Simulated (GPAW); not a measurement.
A run of GPAW 26.7.0 is set up as follows.

The input run.py:

```python
from ase.dft.bandgap import bandgap
from ase.io import read, write
from gpaw import GPAW

atoms = read('SnS2.cif')

calc = GPAW(mode='fd',
            h=0.16,
            xc='PBE',
            kpts={'size': (6, 6, 3), 'gamma': True},
            occupations={'name': 'fermi-dirac', 'width': 0.05},
            nbands=24,
            convergence={'density': 1e-05, 'energy': 1e-05},
            maxiter=150,
            txt='gpaw.txt')
atoms.calc = calc
energy = atoms.get_potential_energy()
forces = atoms.get_forces()
calc.write('gs.gpw')
write('result.traj', atoms)
print(f'Energy: {energy:.6f} eV')
print('Forces (eV/A):')
print(forces.round(4))
print('Fermi level:', round(calc.get_fermi_level(), 4), 'eV')
print(f'Gap: {bandgap(calc)[0]:.4f} eV, direct: {bandgap(calc, direct=True)[0]:.4f} eV')

path = atoms.cell.bandpath('GMKGALHA,LM,KH', npoints=100, eps=1e-4)
bs_calc = calc.fixed_density(kpts=path, symmetry='off', nbands=38,
                             convergence={'bands': 'CBM+6.0', 'eigenstates': 1e-6}, txt='bands.txt')
bs = bs_calc.band_structure()
bs.write('bs.json')
print(f'Gap on the path: {bandgap(bs_calc)[0]:.4f} eV')
```

File SnS2.cif:

```cif
data_SnS2
_cell_length_a 3.63900000
_cell_length_b 3.63900000
_cell_length_c 5.86800000
_cell_angle_alpha 90.00000000
_cell_angle_beta 90.00000000
_cell_angle_gamma 120.00000000
_space_group_name_H-M_alt 'P1'
_space_group_name_Hall 'P 1'
_space_group_IT_number 1
loop_
_space_group_symop_operation_xyz
'x,y,z'
loop_
_atom_site_label
_atom_site_type_symbol
_atom_site_symmetry_multiplicity
_atom_site_Wyckoff_symbol
_atom_site_fract_x
_atom_site_fract_y
_atom_site_fract_z
_atom_site_occupancy
Sn1 Sn 1 a 0.0000000000 0.0000000000 0.0000000000 1
S1 S 1 a 0.6666666667 0.3333333333 0.7500000000 1
S2 S 1 a 0.3333333333 0.6666666667 0.2500000000 1
```

Potentials or basis: GPAW PAW data sets (gpaw-data 1.2.1), fd.

The run is started by

```bash
$ OMP_NUM_THREADS=1 python run.py
```

**Question.** Predict the band gap along the path.

**Answer.** 1.43 eV, indirect (least direct gap 1.95 eV).

**Question.** Predict the largest force.

**Answer.** 0.199 eV/Å.

Forces on the atoms (eV/Å):
```
Sn   0.000  0.000  0.000
S    0.000  0.000 -0.199
S    0.000  0.000  0.199
```

Caveat: the real-space grid adds noise to forces; spin-orbit coupling is left out, which moves the levels of the heavy elements.

Time and hardware: the PBE band structure behind this (3 atoms in its input) needed 4.5 min (wall time) on one thread of AMD EPYC 9R45 (Zen 5). The host was shared with other jobs.
